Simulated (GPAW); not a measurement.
AgAu: equation of state with PBEsol

The system is AgAu.

```
Au Ag
1.0
     2.93517    0.00000    0.00000
    -1.46758    2.54193    0.00000
     0.00000    0.00000    4.69691
Au Ag
1 1
Direct
  0.66667 0.33333 0.00000
  0.00000 0.00000 0.50000
```

The cell comes from a database or a generator and needn't be the stable form of this composition.

```json
{
  "Program": "GPAW 26.7.0",
  "Task": "equation of state",
  "Functional": "PBEsol",
  "Potentials or basis": "PAW data sets generated in the run's folder for this functional",
  "Cutoff": "600 eV",
  "Basis": "pw",
  "k mesh": "8 × 8 × 5",
  "Occupations": "fermi-dirac, width 0.05 eV",
  "Spin": "no spin polarisation"
}
```

```
Equilibrium volume                        : 17.07 Å³/atom
Bulk modulus at fixed shape and positions : 141 GPa
Pressure derivative of the bulk modulus   : 5.7
```

Energy against volume, from the lowest point:
```
volume (Å³/atom)  energy (meV/atom)
          16.470               9.68
          16.821               1.36
          17.171               0.00
          17.522               4.73
          17.872              14.77
          18.223              29.43
          18.573              48.09
```

It took 2.2 min on 1 thread of Arm Neoverse V2, with other jobs on the host, peak memory 0.24 GiB.

Caveat: with these Cu and Au data sets, volumes or pressures lay over 1.5 % or 2 GPa off other programs in two to four cells of ten; the cell was scaled at fixed shape and fractional positions, which overstates the stiffness of a crystal with free parameters, most of all of layers and chains. Spin-orbit coupling is left out, which matters for the levels of Au.
